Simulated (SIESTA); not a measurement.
# Te2W under changes of volume

One of the cells (27.183 Å³/atom); the others are scaled copies at fixed shape and fractional positions:

```
W Te
1.0
     3.56155    0.00000    0.00000
    -1.78077    3.08439    0.00000
     0.00000    0.00000   14.84723
W Te
2 4
Cartesian
  1.7808 1.0281 11.1354
  0.0000 2.0563 3.7118
  0.0000 2.0563 9.3417
  1.7808 1.0281 5.5056
  1.7808 1.0281 1.9180
  0.0000 2.0563 12.9292
```

Measurements of this composition are mostly on another form, of space group No. 31.

- Program: SIESTA 5.4.2
- Functional: LDA
- Potentials or basis: PseudoDojo 0.4 standard (LDA files)
- Basis: DZP (energy shift 0.003 Ry; two zetas on semicore shells)
- Grid cutoff: 800 Ry
- Energy shift: 0.003 Ry
- k mesh: 7 × 7 × 2
- Occupations: fermi-dirac, width 0.05 eV
- Spin: no spin polarisation

| volume (Å³/atom) | energy over the lowest point (meV/atom) | pressure (GPa) | gap on the mesh (eV) | largest force (eV/Å) |
| --- | --- | --- | --- | --- |
| 25.552 | 17.25 | 5.2 | 1.22 | 1.324 |
| 26.096 | 4.34 | 2.5 | 1.21 | 0.928 |
| 26.640 | 0.00 | 0.1 | 1.21 | 0.567 |
| 27.183 | 3.32 | -2.0 | 1.20 | 0.234 |
| 27.727 | 13.51 | -3.9 | 1.19 | 0.076 |
| 28.271 | 29.85 | -5.7 | 1.19 | 0.361 |
| 28.814 | ? | ? | ? | ? |

What does the run at 28.814 Å³/atom give?

Energy over the lowest point 51.67 meV/atom; pressure -7.2 GPa; gap on the mesh 1.18 eV; largest force 0.624 eV/Å.

Worked out: A Birch-Murnaghan fit of order 3 (a polynomial in V^(-2/3)) to the other rows has its minimum at 26.67 Å³/atom with B0 = V·E''(V) = 110 GPa and B' = 4.4 at fixed shape and positions, which overstates the stiffness. It gives 51.66 meV/atom at 28.814 Å³/atom, against the run's 51.67, and -dE/dV = -7.2 GPa, against -7.2. A straight line through the other rows of the gap, of slope -0.311 eV per unit of ln V, extrapolates to 1.18 eV, against the run's 1.18.

Energies are extrapolated to zero smearing.

Caveats: short orbitals over semicore shells can move pressures by several GPa; spin-orbit coupling is left out, which moves the levels of the heavy elements; an odd mesh through Γ misses points on the zone boundary, where band edges often lie; the basis of atomic orbitals isn't converged, which shifts pressures, moduli and gaps; forces of over 1 eV/Å show positions far from the minimum, so gaps and moduli don't describe the material at rest (some runs).

Cost: 7 timed runs behind this (LDA single point; inputs of 6 atoms) took 87 to 96 s of wall time each (median 93 s), on one thread of Arm Neoverse V2. Launch command of the longest: `siesta < Te2W.fdf > Te2W.out 2>&1`. The hosts were shared with other jobs.
